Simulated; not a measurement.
**ThGe2: Hubbard U by linear response, LDA +U (Th: linear-response) (computed with an electronic-structure code, plane waves, PAW)**

Command:

```bash
dft run input.yaml --threads 8 --pin off --max-ram 12288MiB --backend cpu --events-out ev --progress --plain --runs-dir out
```

The input:

```yaml
crystal:
  lattice:
    - [2.031923567, -8.3529529168, 0.0]
    - [2.031923567, 8.3529529168, 0.0]
    - [0.0, 0.0, 4.1743333587]
  atoms:
    - { symbol: Ge, position: [0.2984726643, 0.7015273357, 0.5] }
    - { symbol: Ge, position: [0.7015273357, 0.2984726643, 0.5] }
    - { symbol: Ge, position: [0.5, 0.5, 0.0] }
    - { symbol: Ge, position: [0.0, 0.0, 0.5] }
    - { symbol: Th, position: [0.1378329445, 0.8621670555, 0.0] }
    - { symbol: Th, position: [0.8621670555, 0.1378329445, 0.0] }
basis:
  ecutwfc: 420
  ecutrho_ratio: 4
kpoints:
  mp_grid: { grid: [6, 6, 6] }
hamiltonian:
  xc: lda
  hubbard:
    sites: [{ species: Th, l: f, u_eff: linear-response }]
    lr: { qmesh: [2, 2, 2] }
scf:
  occupations: { method: gaussian, width: 0.05 }
output:
  forces: true
  stress: true
  eigenvalues: true
  populations: true
  hubbard: { sites: [{ species: Th, l: f }] }
  dos: { projected: true, de: 0.02 }
  write_density: true
  write_potential: true
  elf: true
  volumetric_format: npy
```

Problem. What does this run give?

Solution. Hubbard U for Th (atom 5) = 2.21 eV from χ0 = -0.305 and χ = -0.182 eV⁻¹; gap on the mesh zero (metallic on this mesh); pressure -4.4 GPa.

Output (shortened):

```
Ge: projections on atomic orbitals take those of the free atom [Ar] 3d10 4s2 4p2, of charge +0.00 (hamiltonian.pseudopotentials.projection_atoms); the dataset's partial waves leave at most 1.2e-6 of an orbital's norm unspanned inside its sphere
Th: projections on atomic orbitals take those of the free atom [Xe 4f14 5d10] 5f0 6s2 6p6 6d2 7s2, of charge +0.00 (hamiltonian.pseudopotentials.projection_atoms); the dataset's partial waves leave at most 9.8e-5 of an orbital's norm unspanned inside its sphere
Engine: dft, aarch64-unknown-linux-gnu
davidson cushion auto → on  (block headroom 8 < Hubbard manifold empty extent 14; pin scf.eigensolver.cushion to override)
LR-U cycle 1: input U_eff = [0.000, 0.000] eV
[…]
LR-U reference ψ shed before the perturbed-orbit SCFs — 0.10 GiB of wavefunction and exchange-operator storage released
LR-U cycle 1: largest |computed − input| of the U and V asked for = 2.2083 eV
LR-U result after 1 cycle(s), on the 2×2×2 q mesh at shift [0, 0, 0]:
[…]
  atom   4  Ge     0.00000000    -0.00000000     0.00000000
  atom   5  Th    -0.00000000     0.00233950     0.00000000
  atom   6  Th     0.00000000    -0.00233950    -0.00000000
--- Stress (GPa, compression-positive) ---
       -4.505544      -0.000000       0.000000
       -0.000000      -4.049997       0.000000
        0.000000       0.000000      -4.680935
  P = ⅓ Tr σ = -4.4122 GPa (-44.122 kbar)
--- Löwdin populations: 6 sites ---
  site symbol       q [e]
     0     Ge     14.1269
     1     Ge     14.1269
     2     Ge     14.0753
     3     Ge     14.0600
     4     Th     11.7522
     5     Th     11.7522
  spilling = 0.001332 (of n_electrons = 80.000000)
--- Occupation matrices: 2 shells (run DFT+U table (all-electron-ortho-atomic); ε = 4.04e-4) ---
  Th4 f_5F: site group C2v (mm2)
  Th4 f_5F -      Tr n = 0.1919  λ = 0.014 0.020 0.026 0.027 0.031 0.035 0.040  [x(x2-3y2) 0.62 B1(1.00) | z3 1.00 B2(1.00) | yz2 0.62 A1(1.00) | xz2 0.62 B1(1.00) | xyz 1.00 A2(1.00) | z(x2-y2) 1.00 B2(1.00) | y(3x2-y2) 0.62 A1(1.00)]
  Th5 f_5F: site group C2v (mm2)
  Th5 f_5F -      Tr n = 0.1919  λ = 0.014 0.020 0.026 0.027 0.031 0.035 0.040  [x(x2-3y2) 0.62 B1(1.00) | z3 1.00 B2(1.00) | yz2 0.62 A1(1.00) | xz2 0.62 B1(1.00) | xyz 1.00 A2(1.00) | z(x2-y2) 1.00 B2(1.00) | y(3x2-y2) 0.62 A1(1.00)]
  Tr n, λ and their labels are of the run-group-symmetrised matrices; stabiliser: 16 of 16 elements of G0×{1,Θ} (closed), max defect 1.6e-16 at τ = 8.6e-5
```

Time: 96 s on 8 threads of Arm Neoverse V1, on a shared host, peak memory 1.8 GiB.

Caveats: U wasn't tested against a finer q mesh; a shell that carries U holds about half an electron or less, so its U is sensitive to the projectors and mainly moves empty levels; filled bands differ between k-points; its cell was relaxed in this study with PBE, without a dispersion term; spin–orbit coupling is left out; stress loosely converged; the structure was taken from the Materials Project database, whose cells are computed, and wasn't matched to a measured crystal.
